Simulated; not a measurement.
Does relaxation matter for the field gradients of Zr3N4?

Start: an entry of the Crystallography Open Database (COD), atoms as given.

```
Zr N
1.0
    -3.37000    3.37000    3.37000
     3.37000   -3.37000    3.37000
     3.37000    3.37000   -3.37000
Zr N
6 8
Cartesian
  2.5275 0.0000 1.6850
  1.6850 2.5275 0.0000
  0.8425 0.0000 5.0550
  5.0550 0.8425 0.0000
  0.0000 1.6850 2.5275
  0.0000 5.0550 0.8425
  0.4246 0.4246 0.4246
  -1.2604 1.2604 4.6304
  -0.4246 2.9454 0.4246
  4.6304 -1.2604 1.2604
  0.4246 -0.4246 2.9454
  2.1096 2.1096 2.1096
  2.9454 0.4246 -0.4246
  1.2604 4.6304 -1.2604
```

Sites (sets of like atoms) are named by element and the number of their first atom in this list.

Level of theory: DFT, PBE, plane waves and PAW, scalar-relativistic, 420 eV cutoff, Γ-centred 6×6×6 k-points, Fermi–Dirac smearing 0.02 eV.

The largest force at the start is 0.32 eV/Å. Relaxing the ions at fixed cell moves them by 0.067 Å at most (atom 7, N) and 0.050 Å rms.

| site | atom | moved (Å) | first shell before | first shell after | V_zz before (10²¹ V/m²) | η before |
| --- | --- | --- | --- | --- | --- | --- |
| Zr | 1 | 0.000 | 8 N at 2.19–2.49 Å | 8 N at 2.23–2.44 Å | 14.01 | 0.00 |
| N | 7 | 0.067 | 6 Zr at 2.19–2.49 Å | 6 Zr at 2.23–2.44 Å | 0.89 | 0.00 |

Task: What are V_zz and η after the relaxation?

Result: 

| site | atom | V_zz after | η after | change of V_zz |
| --- | --- | --- | --- | --- |
| Zr | 1 | 9.98 | 0.00 | -4.03 |
| N | 7 | 0.57 | 0.00 | -0.32 |

The largest change of V_zz is on Zr, from 14.01 to 9.98. In per cent, |V_zz| changes by -29 on Zr, -35 on N (all sites that start above 0.5).

Without spin–orbit coupling (the program notes it for Zr) the gradients can shift by some per cent, and by up to a factor of two, as the program warns. With a gap of 0.7 eV on this mesh, small gradients can still move by 0.1 × 10²¹ V/m² or more as the k-mesh gets denser.

Of two timed runs behind this (inputs of 14 atoms), the shorter took 6.9 s of wall time and the longer 18 s, on 4 threads of Intel Xeon Platinum 8259CL (Skylake/Cascade Lake). Launch command: `dft run input.yaml --threads 4 --pin off --max-ram 8192MiB --backend cpu --events-out ev --progress --plain --runs-dir out`. The hosts were shared with other jobs. The program was a development build.
